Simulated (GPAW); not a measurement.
# LaN (P4/nmm) in GPAW: single point with TB-mBJ

Aim: the single point of LaN with TB-mBJ.

Program: GPAW 26.7.0. These are calculated values, not measurements. Logs are shortened: lines on timing, memory, paths and dates and some standing lists are left out, and cuts for length are marked. The log counts tension as positive stress, the text compression.

### 1 The crystal as given

It takes space group P4/nmm (No. 129, tetragonal). The conventional cell has a = 4.458 Å, b = 4.458 Å, c = 3.756 Å, α = 90.00°, β = 90.00°, γ = 90.00°. Around La (site symmetry 4mm) lie 4 N at 2.44 Å. Around N (site symmetry -4m2) lie 4 La at 2.44 Å.

The cell comes from a database or a generator and needn't be the stable form of this composition.

### 2 Single point, TB-mBJ

Input file run.py:

```python
from ase import Atoms
from ase.dft.bandgap import bandgap
from ase.io import write
from gpaw import GPAW, PW

atoms = Atoms(['La', 'La', 'N', 'N'],
              cell=[[4.458485, 0.0, 0.0],
                    [0.0, 4.458485, 0.0],
                    [0.0, 0.0, 3.756109]],
              scaled_positions=[[0.0, 0.5, 0.73851],
                                [0.5, 0.0, 0.26149],
                                [0.0, 0.0, 0.0],
                                [0.5, 0.5, 0.0]],
              pbc=True)

calc = GPAW(mode=PW(800),
            xc='TB09',
            kpts={'size': (6, 6, 6), 'gamma': True},
            occupations={'name': 'fermi-dirac', 'width': 0.05},
            nbands=36,
            convergence={'density': 1e-05, 'energy': 1e-05},
            eigensolver='cg',
            maxiter=150,
            txt='gpaw.txt')
atoms.calc = calc
energy = atoms.get_potential_energy()
calc.write('gs.gpw')
write('result.traj', atoms)
print('Fermi level:', round(calc.get_fermi_level(), 4), 'eV')
print(f'Gap: {bandgap(calc)[0]:.4f} eV, direct: {bandgap(calc, direct=True)[0]:.4f} eV')
```

Potentials or basis: GPAW PAW data sets for LDA (gpaw-data 1.2.1), pw.

Run with:

```
$ OMP_NUM_THREADS=1 python run.py
```

gpaw.txt:

```text
___ ___ ___ _ _ _
 |   |   |_  | | | |
 | | | | | . | | | |
 |__ |  _|___|_____|  26.7.0
 |___|_|

Input parameters:
  convergence: {density: 1e-05,
                energy: 1e-05}
  eigensolver: cg
  kpts: {gamma: True,
         size: (6, 6, 6)}
  maxiter: 150
  mode: {ecut: 800.0,
         name: pw}
  nbands: 36
  occupations: {name: fermi-dirac,
                width: 0.05}
  xc: TB09

System changes: positions, numbers, cell, pbc, initial_charges, initial_magmoms

Initialize ...

species:
  La:
    name:    Lanthanum
    Z:       57.0
    valence: 11
    core:    46
    charge:  0.0  # [|e|]
    compensation charges:
      type: gauss
      rc: 0.35  # [Å]
      lmax: 2
    cutoffs:
      filter: 1.17  # [Å]
      core: 2.19  # [Å]
    projectors
    | kind |    occ | energy [eV] | rcut [Å] |
    |------|--------|-------------|----------|
    |   5s |  2.000 |     -39.071 |    1.164 |
    |   6s |  2.000 |      -3.813 |    1.164 |
    |   5p |  6.000 |     -22.478 |    1.164 |
    |   6p |  0.000 |      -1.412 |    1.164 |
    |   5d |  1.000 |      -3.204 |    1.164 |
    |   4f |  0.000 |      -4.581 |    1.164 |
    |    d |        |      24.008 |    1.164 |
    |    f |        |      22.631 |    1.164 |

    Using partial waves for La as LCAO basis

  N:
    name:    Nitrogen
    Z:       7.0
    valence: 5
    core:    2
    charge:  0.0  # [|e|]
    compensation charges:
      type: gauss
      rc: 0.18  # [Å]
      lmax: 2
    cutoffs:
      filter: 1.11  # [Å]
      core: 0.96  # [Å]
    projectors
    | kind |    occ | energy [eV] | rcut [Å] |
    |------|--------|-------------|----------|
    |   2s |  2.000 |     -18.420 |    0.603 |
    |   2p |  3.000 |      -7.237 |    0.529 |
    |    s |        |       8.791 |    0.603 |
    |    p |        |      19.974 |    0.529 |
    |    d |        |       0.000 |    0.577 |

    Using partial waves for N as LCAO basis

Reference energy: -464818.994709  # eV

Spin-paired calculation

Convergence criteria:
 Maximum [total energy] change in last 3 cyles: 1e-05 eV / valence electron
 Maximum integral of absolute [dens]ity change: 1e-05 electrons / valence electron
 Maximum integral of absolute [eigenst]ate change: 4e-08 eV^2 / valence electron
 Maximum number of scf [iter]ations: 150
 (Square brackets indicate name in SCF output, whereas a 'c' in
 the SCF output indicates the quantity has converged.)

Symmetries present (total): 8

  ( 1  0  0)  ( 1  0  0)  ( 0  1  0)  ( 0  1  0)  ( 0 -1  0)  ( 0 -1  0)
  ( 0  1  0)  ( 0 -1  0)  ( 1  0  0)  (-1  0  0)  ( 1  0  0)  (-1  0  0)
  ( 0  0  1)  ( 0  0  1)  ( 0  0 -1)  ( 0  0 -1)  ( 0  0 -1)  ( 0  0 -1)

  (-1  0  0)  (-1  0  0)
  ( 0  1  0)  ( 0 -1  0)
  ( 0  0  1)  ( 0  0  1)

216 k-points: 6 x 6 x 6 Monkhorst-Pack grid + [1/12,1/12,1/12]
40 k-points in the irreducible part of the Brillouin zone
       k-points in crystal coordinates                weights
   0:     0.00000000    0.00000000    0.00000000          1/216
   1:     0.00000000    0.00000000    0.16666667          2/216
   2:     0.00000000    0.00000000    0.33333333          2/216
   3:     0.00000000    0.00000000    0.50000000          1/216
   4:     0.16666667    0.00000000    0.00000000          4/216
   5:     0.16666667    0.00000000    0.16666667          8/216
   6:     0.16666667    0.00000000    0.33333333          8/216
   7:     0.16666667    0.00000000    0.50000000          4/216
   8:     0.16666667    0.16666667    0.00000000          4/216
   9:     0.16666667    0.16666667    0.16666667          8/216
          ...
  39:     0.50000000    0.50000000    0.50000000          1/216

Wave functions: Plane wave expansion
  Cutoff energy: 800.000 eV
  Number of coefficients (min, max): 3810, 3888
  Pulay-stress correction: 0.000000 eV/Ang^3 (de/decut=0.000000)
  Using FFTW library
  ScaLapack parameters: grid=1x1, blocksize=None
  Wavefunction extrapolation:
    Improved wavefunction reuse through dual PAW basis

Occupation numbers: Fermi-Dirac:
  width: 0.0500  # eV

Eigensolver
   CG(niter=4, rtol=3.0e-01)

Densities:
  Coarse grid: 30*30*25 grid
  Fine grid: 60*60*50 grid
  Total Charge: 0.000000

Density mixing:
  Method: separate
  Backend: msr1
  Linear mixing parameter: 0.05
  old densities: 10
  Width of damping distribution: 1.1
  Damping of long wavelength oscillations: 20

Hamiltonian:
  XC and Coulomb potentials evaluated on a 60*60*50 grid
  Using the TB09 Exchange-Correlation functional
  External potential:
    NoExternalPotential

XC parameters: TB09 with 2 nearest neighbor stencil

Number of atoms: 4
Number of atomic orbitals: 48
Number of bands in calculation: 36
Number of valence electrons: 32
Bands to converge: occupied

... initialized

Initializing position-dependent things.

Density initialized from atomic densities
Creating initial wave functions:
  36 bands from LCAO basis set

    .----------.
   /|          |
  / |          |
 * La          |
 |  |          |
 |  .----------.
 | /    N     /
 |/    La    /
 N----------*

Atomic positions and initial magnetic moments

Positions:
   0 La     0.000000    2.229242    2.773924    ( 0.0000,  0.0000,  0.0000)
   1 La     2.229242    0.000000    0.982185    ( 0.0000,  0.0000,  0.0000)
   2 N      0.000000    0.000000    0.000000    ( 0.0000,  0.0000,  0.0000)
   3 N      2.229242    2.229242    0.000000    ( 0.0000,  0.0000,  0.0000)

Unit cell:
           periodic     x           y           z      points  spacing
  1. axis:    yes    4.458485    0.000000    0.000000    30     0.1486
  2. axis:    yes    0.000000    4.458485    0.000000    30     0.1486
  3. axis:    yes    0.000000    0.000000    3.756109    25     0.1502

  Lengths:   4.458485   4.458485   3.756109
  Angles:   90.000000  90.000000  90.000000

Effective grid spacing dv^(1/3) = 0.1492

iter:   1 11022.463505
iter:   2 11036.425100   +1.42  -0.69
iter:   3 11029.777513   +1.24  -1.14
iter:   4 11036.228841   +0.72  -1.07
iter:   5 11036.711795   +0.25  -1.15
iter:   6 11039.550939   +0.41  -1.13
iter:   7 11044.544860   +0.08  -1.25
iter:   8 11047.654380   -0.52  -1.24
iter:   9 11051.131373   -0.43  -1.20
iter:  10 11048.000272   -0.27  -1.33
[... 49 further cycles ...]
iter:  60 11042.603991   -4.95  -4.01
iter:  61 11042.603965   -5.16  -4.06
iter:  62 11042.602104   -5.85  -4.95
iter:  63 11042.603104   -6.74  -4.87
iter:  64 11042.600602   -6.44  -4.83
iter:  65 11042.600942   -6.75  -4.92
iter:  66 11042.601310   -7.39  -5.21c
iter:  67 11042.600943   -8.25c -5.88c
iter:  68 11042.601009   -8.75c -5.94c
iter:  69 11042.600826c  -8.55c -6.13c

Converged after 69 iterations.

Dipole moment: (-0.000000, -0.000000, -0.000000) |e|*Ang

Energy contributions relative to reference atoms: (reference = -464818.994709)

Kinetic:        -40.536607
Potential:      +54.904954
External:        +0.000000
XC:            +11036.037149
Entropy (-ST):   -0.000000
Local:           -7.804671
SIC:             +0.000000
--------------------------
Free energy:   +11042.600826
Extrapolated:  +11042.600826

Showing only first 2 kpts
 Kpt  Band  Eigenvalues  Occupancy
  0    14     10.03029    2.00000
  0    15     10.03029    2.00000
  0    16     12.73094    0.00000
  0    17     12.93183    0.00000

  1    14      9.84835    2.00000
  1    15      9.84835    2.00000
  1    16     12.80879    0.00000
  1    17     12.99138    0.00000

Fermi level: 11.68326

Gap: 2.428 eV
Transition (v -> c):
  (s=0, k=8, n=15, [0.17, 0.17, 0.00]) -> (s=0, k=0, n=16, [0.00, 0.00, 0.00])
Direct/indirect transitions are different
Direct gap: 2.593 eV
Transition at: (s=0, k=8, n=15, [0.17, 0.17, 0.00])
Writing to gs.gpw (mode='')
```

stdout:

```text
Fermi level: 11.6833 eV
Gap: 2.4281 eV, direct: 2.5925 eV
```

Wall time 17 min (1 thread of Arm Neoverse V1, shared host); peak memory 1.1 GiB.

What came out:

```yaml
Band_gap_on_the_k_mesh: 2.43 eV, indirect (least direct gap 2.59 eV)
```

Caveat: one-centre terms of the f shell are cut off; a model potential gives levels but no total energy; spin-orbit coupling is left out, which moves the levels of the heavy elements. A k mesh can miss the band edges.
